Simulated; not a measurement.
Relaxing TiGa3

Theory: DFT r2SCAN, scalar-relativistic, plane waves, PAW. Run with 500 eV cutoff, 10×10×4 k-mesh, Gaussian smearing of 0.10 eV, no spin polarisation.

What was changed: uniaxial strain along c, with a, b and atoms relaxed: -1.0 %.

Command:

```bash
dft run input.yaml --threads 1 --pin off --max-ram 2560MiB --backend cpu --events-out ev --progress --plain --runs-dir out
```

Input:

```yaml
crystal:
  lattice:
    - [3.7708306356, 0.0, 0.0]
    - [0.0, 3.7708306356, 0.0]
    - [0.0, 0.0, 8.6451557]
  atoms:
    - { symbol: Ti, position: [0.0, 0.0, 0.0] }
    - { symbol: Ti, position: [0.5, 0.5, 0.5] }
    - { symbol: Ga, position: [0.5, 0.5, 0.0] }
    - { symbol: Ga, position: [0.0, 0.5, 0.25] }
    - { symbol: Ga, position: [0.5, 0.0, 0.25] }
    - { symbol: Ga, position: [0.0, 0.0, 0.5] }
    - { symbol: Ga, position: [0.5, 0.0, 0.75] }
    - { symbol: Ga, position: [0.0, 0.5, 0.75] }
basis:
  ecutwfc: 500
kpoints:
  mp_grid: { grid: [10, 10, 4] }
hamiltonian:
  xc: r2scan
scf:
  occupations: { method: gaussian, width: 0.1 }
output:
  forces: true
  stress: true
  eigenvalues: true
relax:
  adjacent_minimum: "off"
  f_tol: 0.008
  max_steps: 40
  cell: { stress_tol: 0.015, fix: [c, angles] }
```

F is the free energy. Steps run on the plane waves of an earlier cell, but the last one, and at times one on the way, on a freshly chosen basis, so a repeated geometry can differ a little in energy. The held parts of the cell keep their stress, so P needn't end at zero.

Steps:

```csv
step,F − F(1) (eV),largest force component (eV/Å),V (Å³/atom),P (GPa)
1,0.0000,0.000,15.366,0.45
2,-0.0003,0.000,15.338,0.67
3,-0.0002,0.000,15.342,0.63
4,-0.0001,0.000,15.342,0.63
```

Relaxed structure:

```cif
data_structure
_symmetry_space_group_name_H-M 'P 1'
_symmetry_Int_Tables_number 1
_cell_length_a 3.7679
_cell_length_b 3.7679
_cell_length_c 8.6452
_cell_angle_alpha 90.000
_cell_angle_beta 90.000
_cell_angle_gamma 90.000
_cell_volume 122.74
loop_
_atom_site_label
_atom_site_type_symbol
_atom_site_fract_x
_atom_site_fract_y
_atom_site_fract_z
_atom_site_occupancy
Ti1 Ti 0.00000 0.00000 0.00000 1
Ti2 Ti 0.50000 0.50000 0.50000 1
Ga1 Ga 0.50000 0.50000 0.00000 1
Ga2 Ga 0.00000 0.50000 0.25000 1
Ga3 Ga 0.50000 0.00000 0.25000 1
Ga4 Ga 0.00000 0.00000 0.50000 1
Ga5 Ga 0.50000 0.00000 0.75000 1
Ga6 Ga 0.00000 0.50000 0.75000 1
```

It takes space group I4/mmm (No. 139, tetragonal). The conventional cell has a = 3.768 Å, b = 3.768 Å, c = 8.645 Å, α = 90.00°, β = 90.00°, γ = 90.00°. Ti (site symmetry 4/mmm) is surrounded by 12 Ga at 2.66 to 2.87 Å. Ga (site symmetry 4/mmm) has 4 Ti at 2.66 Å and 8 Ga at 2.87 Å as nearest neighbours. Around Ga (site symmetry -4m2) lie 8 Ga at 2.66 to 2.87 Å and 4 Ti at 2.87 Å.

The run converged. It took 3.2 min on 1 thread of Intel(R) Xeon(R) Platinum 8259CL CPU @ 2.50GHz (Skylake/Cascade Lake), on a shared host, peak memory 0.98 GiB.